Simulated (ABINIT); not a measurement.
The system is HgS.

```xyz
2
Lattice="0.0000 2.7908 2.7908 2.7908 0.0000 2.7908 2.7908 2.7908 0.0000" Properties=species:S:1:pos:R:3 pbc="T T T"
Hg    0.0000    0.0000    0.0000
S     2.7908    2.7908    2.7908
```

Measurements of this composition are mostly on another form, of space group No. 152.

Program: ABINIT 10.8.3 (patched build). Alike in all runs: no spin polarisation; cell as given; smearing fermi-dirac 0.05 eV.

**Question.** Order these runs on this cell by their pressure, lowest first.
A. level r2SCAN; potentials or basis JTH PAW PBE v2.0; k mesh 3 × 3 × 3; cutoff (eV) 653; fine-grid cutoff 1251.72 eV; mesh quality coarse
B. level r2SCAN; potentials or basis JTH PAW PBE v2.0; k mesh 10 × 10 × 10; cutoff (eV) 653; fine-grid cutoff 1251.72 eV; mesh quality not flagged
C. level LDA-PZ; potentials or basis JTH PAW LDA v2.0; k mesh 8 × 8 × 8; cutoff (eV) 544; fine-grid cutoff 1088.46 eV; mesh quality not flagged

**Answer.** C (-7.0 GPa), B (-2.2 GPa), A (0.5 GPa).

Caveats: some runs use coarse meshes; the PAW data sets were made with another functional, which shifts forces and pressure a little (some runs).

Wall-clock times with 2 atoms in the input: LDA-PZ band structure, 68 s; r2SCAN single point (2 runs), 28 s to 3.3 min each. They ran on one thread of Arm Neoverse V2. Launch command: `abinit run.abi > log 2>&1`. The times give a sense of scale, and aren't a controlled comparison. The hosts were shared with other jobs.
